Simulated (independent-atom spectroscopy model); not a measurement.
Na₂MgC₂O₆: electron backscattering and penetration

Material: Na₂MgC₂O₆, density 2.733 g/cm³ (from a cell in the Crystallography Open Database). Simulated by single-scattering Monte Carlo in a thick homogeneous target (6000 tracks per energy, so values carry statistical noise): Dirac partial-wave elastic cross sections of free atoms and continuous slowing down by the Joy-Luo formula, without straggling or secondary electrons. Tracks are followed down to 3 % of the beam energy or 100 eV, whichever is larger.

Input settings:

```yaml
task: "sem"
elements: ["Na", "Mg", "C", "O"]
counts: [2, 1, 2, 6]
density: 2.733   # g/cm^3
beam_energy: [2, 7, 15]   # keV
tilt: 70   # deg
```

Beam tilt 70° from the normal.

```csv
beam (keV),backscatter coefficient,mean exit energy / beam energy,depth holding 99 % of tracks (nm),median deposition depth (nm),radius holding 90 % of exits (nm)
2,0.41,0.69,52,11,43
7,0.43,0.73,420,100,340
15,0.42,0.72,1600,390,1300
```

Run: 0.34 s of CPU time on 1 thread of Intel(R) Xeon(R) Processor @ 2.60GHz (shared host), peak memory 0.87 GiB.
